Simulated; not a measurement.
## Pb on an Al site in AlN

All numbers are calculated (PBEsol, collinear spin where a state has unpaired electrons to hold, no spin-orbit coupling; PAW set soft_2, 420 eV, k-mesh 2×2×2 shifted by half a step), not measured.

The relaxed host crystal (Kohn–Sham gap 4.09 eV over the whole zone):

```
Al N
1.0
     3.11378    0.00000    0.00000
    -1.55689    2.69661    0.00000
     0.00000    0.00000    4.98365
Al N
2 2
Direct
  0.66667 0.33333 0.49902
  0.33333 0.66667 0.99902
  0.66667 0.33333 0.88098
  0.33333 0.66667 0.38098
```

Supercell of 36 atoms, rows of the matrix [[2,1,-1],[-1,-2,-1],[-1,1,-1]] times the cell vectors; Pb on an Al site at (0.667, 0.333, 0.499) in fractions of the cell above. Atoms are relaxed at the host's cell; charged cells sit in a uniform background.

Distances from the Pb atom (Å), by shell of the perfect crystal:

```csv
shell,perfect crystal,charge +1,charge 0
4 N,1.89,2.11 (2.10 to 2.13),2.22 (2.20 to 2.27)
6 Al,3.07,3.15,3.17 (3.13 to 3.20)
1 N,3.08,3.07,3.14
6 Al,3.11,3.16,3.14
```

```
charge  moment of the cell (μB)  moment on Pb (μB)  gap of the cell on the mesh (eV)           carriers
    +1                     0.00               0.00                              3.31  none in the bands
     0                     1.00               0.09                              0.31  none in the bands
```

On this mesh the host's own supercell has a gap of 5.15 eV.

Formation energy of the neutral defect: 6.91 eV, taking atoms from and to the elements' standard states (no corrections for gases), so it belongs to those chemical potentials alone.

Relaxed cell at charge 0:

```
AlN Pb_Al charge 0
1.0
     4.6707    2.6966   -4.9836
     0.0000   -5.3932   -4.9836
    -4.6707    2.6966   -4.9836
Pb Al N
1 17 18
Direct
  0.0520 0.3854 0.0520
  0.0557 0.0528 0.3923
  0.3923 0.3890 0.7194
  0.7194 0.3890 0.3923
  0.3923 0.0528 0.0557
  0.0557 0.7256 0.7194
  0.3907 0.7240 0.3907
  0.7258 0.0591 0.7258
  0.7194 0.7256 0.0557
  0.7691 0.1024 0.1104
  0.7795 0.7801 0.4468
  0.1104 0.1024 0.7691
  0.4468 0.1128 0.4468
  0.1138 0.7882 0.1138
  0.7691 0.4438 0.7691
  0.1138 0.4471 0.4549
  0.4468 0.7801 0.7795
  0.4549 0.4471 0.1138
  0.9004 0.2338 0.9004
  0.9273 0.9328 0.2632
  0.2632 0.2606 0.5995
  0.5995 0.2606 0.2632
  0.2632 0.9328 0.9273
  0.9273 0.5965 0.5995
  0.2622 0.5955 0.2622
  0.5961 0.9294 0.5961
  0.5995 0.5965 0.9273
  0.9772 0.3105 0.3583
  0.9843 0.9781 0.6448
  0.3583 0.3105 0.9772
  0.6448 0.3177 0.6448
  0.3177 0.9856 0.3177
  0.9772 0.6917 0.9772
  0.3177 0.6510 0.6523
  0.6448 0.9781 0.9843
  0.6523 0.6510 0.3177
```

Caveats: semilocal functionals make gaps too small, which shifts levels too; small supercell, so energies and levels can be off by tenths of an eV; the atoms kept the symmetry of the start, so a distorted state could lie lower.

Time and hardware: 6 of the runs behind this took 1.2 to 42 s of wall time each (median 4.6 s), on 8 threads of Arm Neoverse V1. Of these: PBEsol single point (36 atoms), 1.4 s; PBEsol cell relaxation (4 atoms), 2.7 s; PBEsol phonon run, 6.5 s; PBEsol relaxation (2 runs, 36 atoms), 13 to 42 s each. Launch command: `dft run input.yaml --threads 8 --pin off --max-ram 16384MiB --backend cpu --events-out ev --progress --plain --runs-dir out`. The times give a sense of scale, and aren't a controlled comparison. The machines were shared, and the program was a development build.
